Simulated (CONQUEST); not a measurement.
Ge: single point with PBE

Crystal: Ge.

```xyz
4
Lattice="4.0007 0.0000 0.0000 0.0000 4.0007 0.0000 0.0000 0.0000 5.6578" Properties=species:S:1:pos:R:3 pbc="T T T"
Ge    0.0000    2.0003    1.4145
Ge    2.0003    0.0000    4.2434
Ge    0.0000    0.0000    2.8289
Ge    2.0003    2.0003    0.0000
```

| Item | Value |
| --- | --- |
| Program | CONQUEST 1.3 |
| Task | single point |
| Functional | PBE |
| Potentials or basis | PseudoDojo NC PBE, SZP, grid cutoff 120 Ha |
| k mesh | 7 × 7 × 5 |
| Occupations | fermi-dirac, width 0.05 eV |
| Spin | no spin polarisation |
| Solver | diagonalisation |
| SCF tolerance | 1e-06 |

```yaml
Pressure: 8.2 GPa
Band_gap_on_the_k_mesh: 0.33 eV
```

Run time: 29 s on 1 thread of Intel(R) Xeon(R) Platinum 8559C (Emerald Rapids), with other jobs on the host, peak memory 0.59 GiB.

The gap isn't set beside the measured one, since this odd mesh misses points on the zone boundary.

Caveat: the atomic basis is small; an odd mesh through Γ misses points on the zone boundary, where band edges often lie; the basis of atomic orbitals isn't converged, which shifts pressures, moduli and gaps; the run breaks the cell's symmetry a little.
